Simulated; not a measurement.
# SrPd$_{2}$ at several levels of theory

One geometry, relaxed with PBE, and single points on it; plane waves with PAW potentials, scalar-relativistic unless the row names spin-orbit coupling. No spin polarisation. Meshes are on the primitive cell of 6 atoms. Gaps are the least over mesh and band path; pressure is positive in compression. Smearing is Gaussian, 0.10 eV.

```
Sr Pd
1.0
     0.00000    3.96550    3.96550
     3.96550    0.00000    3.96550
     3.96550    3.96550    0.00000
Sr Pd
2 4
Cartesian
  3.9655 3.9655 3.9655
  5.9482 5.9482 5.9482
  0.9914 0.9914 0.9914
  0.9914 2.9741 2.9741
  2.9741 2.9741 0.9914
  2.9741 0.9914 2.9741
```

```json
{"level": "PBE", "cutoff (eV)": "420", "k mesh": "8×8×8", "gap (eV)": "0", "pressure (GPa)": "0.0", "rough cost with bands (core-min)": "1.3"}
```

Task: What do r2SCAN, PBE with spin-orbit coupling, PBEsol give on the same cell?

Result:
| level | cutoff (eV) | k mesh | gap (eV) | pressure (GPa) | rough cost with bands (core-min) |
| --- | --- | --- | --- | --- | --- |
| r2SCAN | 500 | 8×8×8 | 0 | -2.4 | 2.3 |
| PBE with spin-orbit coupling | 420 | 8×8×8 | 0 | 0.0 | 6 |
| PBEsol | 420 | 8×8×8 | 0 | -4.9 | 1.3 |

Hardware used for the timed runs behind this: one thread of Arm Neoverse V1. The hosts were shared with other jobs. The program was a development build.
